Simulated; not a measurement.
All numbers below come from an electronic-structure code, DFT PBE, scalar-relativistic, plane waves, PAW. All cells share a 420 eV cutoff and Γ-centred k meshes spaced about 0.3 Å⁻¹ or finer (0.25 for metals, 2π included). No spin polarisation.

These are static total energies at zero pressure.

Two forms of TeRh were relaxed alike.

A. Space group Fm-3m (No. 225), cubic, a = 5.475 Å. Te has 6 Rh at 2.74 Å; Rh is surrounded by 6 Te at 2.74 Å.

B. Space group P4/nmm (No. 129), tetragonal, a = 4.029 Å, c = 6.101 Å. Around Te lie 4 Rh at 2.61 Å; around Rh lie 4 Te at 2.61 Å and 4 Rh at 2.85 Å.

Question: Which would you expect to be lower, and how large is the difference?

Answer: B is lower, by 232 meV/atom. A has the rock salt type, space group Fm-3m (No. 225), 20.5 Å³/atom and no gap on its mesh; B has the anti-litharge type, space group P4/nmm (No. 129), 24.8 Å³/atom and no gap. Counting Te atoms around Rh (those within 1.25 times the shortest such distance or 1.15 times the sum of covalent radii), A has Rh 6 and B has Rh 4. Both come from trial cells of a structure search. A cell as deposited in COD, relaxed alike to nickel arsenide type, P6_3/mmc, lies 10 meV/atom below the lower of the two.

No dispersion correction is applied, so the spacing and binding between layers, chains or molecules are poorly described (P4/nmm), and this can change margins and order among such cells. These runs have no spin–orbit coupling, which can matter for Te. Trial moments fell under 0.15 μB along the way in Fm-3m and P4/nmm; another start might hold them. With atoms moved at random, B ended within 5 meV/atom of its own energy, in a cell of lower symmetry. Other cells relaxed within their symmetry can be saddle points.

Wall time of the runs, where recorded: PBE single point (2 runs, 2 to 4 atoms), 2.9 to 14 s each on one thread; PBE cell relaxation (3 runs, 2 to 4 atoms), 22 to 86 s each on one thread; PBE phonon run, 4.1 min on 3 threads. They ran on Intel Xeon at 2.7 GHz. Launch command of the longest: `dft run input.yaml --threads 3 --pin off --max-ram 7680MiB --backend cpu --events-out ev --progress --plain --runs-dir out`. The times give a sense of scale, and aren't a controlled comparison. The hosts were shared, so the times are rough. The program was a development build.
